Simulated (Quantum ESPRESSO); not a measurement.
## LaSb: zone-centre phonons under several settings

```xyz
2
Lattice="0.0000 3.2450 3.2450 3.2450 0.0000 3.2450 3.2450 3.2450 0.0000" Properties=species:S:1:pos:R:3 pbc="T T T"
La    0.0000    0.0000    0.0000
Sb    3.2450    3.2450    3.2450
```

All runs used Quantum ESPRESSO 7.5; k mesh 7 × 7 × 7; relaxed cell; no spin polarisation; cutoff 612 eV.

```csv
level,potentials,occupations,volume (Å³/atom),lowest optical mode without the field (cm⁻¹)
PBEsol,GBRV 1.5 PBEsol,"gaussian, width 0.2 eV",?,?
PBE,GBRV 1.5 PBE,"cold, width 0.272 eV",35.06,112
```

Task: What stands in the row left open?

Result: Volume 33.53 Å³/atom; lowest optical mode without the field 127 cm⁻¹.

Wall times: PBEsol phonon run, 11 min; PBE phonon run, 13 min. They ran on one thread of Arm Neoverse V1. This isn't a like-for-like benchmark. The hosts were shared, so the times are rough.
